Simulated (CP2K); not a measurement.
YN under changes of volume

One of the cells (18.567 Å³/atom); the others are scaled copies at fixed shape and fractional positions:

```xyz
2
Lattice="3.7448 0.0000 0.0000 1.8724 3.2431 0.0000 1.8724 1.0810 3.0576" Properties=species:S:1:pos:R:3 pbc="T T T"
Y     0.0000    0.0000    0.0000
N     1.8724    1.0810    0.7644
```

The cell comes from a database or a generator and needn't be the stable form of this composition.

| Quantity | Value |
| --- | --- |
| Program | CP2K 2026.2 |
| Functional | PBEsol |
| Potentials or basis | POTENTIAL_UZH Y GTH-PBE-q11, N GTH-PBE-q5; TZVP-MOLOPT-PBE-GTH basis |
| Density cutoff | 6123 eV |
| k mesh | 9 × 9 × 9 |
| Occupations | fermi-dirac, width 0.1 eV |
| Spin | no spin polarisation |

```tsv
volume (Å³/atom)	energy over the lowest point (meV/atom)	pressure (GPa)	gap on the mesh (eV)
17.453	?	?	?
17.825	0.00	1.1	2.09
18.196	0.38	-1.4	2.04
18.567	6.14	-3.6	1.99
18.939	17.00	-5.6	1.94
19.310	32.04	-7.4	1.90
19.681	51.05	-9.0	1.85
```

What does the run at 17.453 Å³/atom give?

Energy over the lowest point 5.53 meV/atom; pressure 3.8 GPa; gap on the mesh 2.14 eV.

Worked out: A Birch-Murnaghan fit of order 3 (a polynomial in V^(-2/3)) to the other rows has its minimum at 17.99 Å³/atom with B0 = V·E''(V) = 123 GPa and B' = 4.6. It gives 5.85 meV/atom at 17.453 Å³/atom, against the run's 5.53, and -dE/dV = 4.0 GPa, against 3.8. A straight line through the other rows of the gap, of slope -2.41 eV per unit of ln V, extrapolates to 2.14 eV, against the run's 2.14.

Energies are extrapolated to zero smearing.

Caveats: the potentials were made for another functional, which shifts forces and pressure; an odd mesh through Γ misses points on the zone boundary, where band edges often lie; the basis of atomic orbitals isn't converged, which shifts pressures, moduli and gaps. Spin-orbit coupling on Y is left out.

Time and hardware: 7 timed runs behind this (PBEsol single point; inputs of 2 atoms) needed 95 s to 2.2 min of wall time each (median 1.8 min), on one thread of Intel Xeon Platinum 8375C (Ice Lake). Launch command: `OMP_NUM_THREADS=1 cp2k.psmp -i yn_eos.inp -o yn_eos.out`. The hosts were shared, so the times are rough.
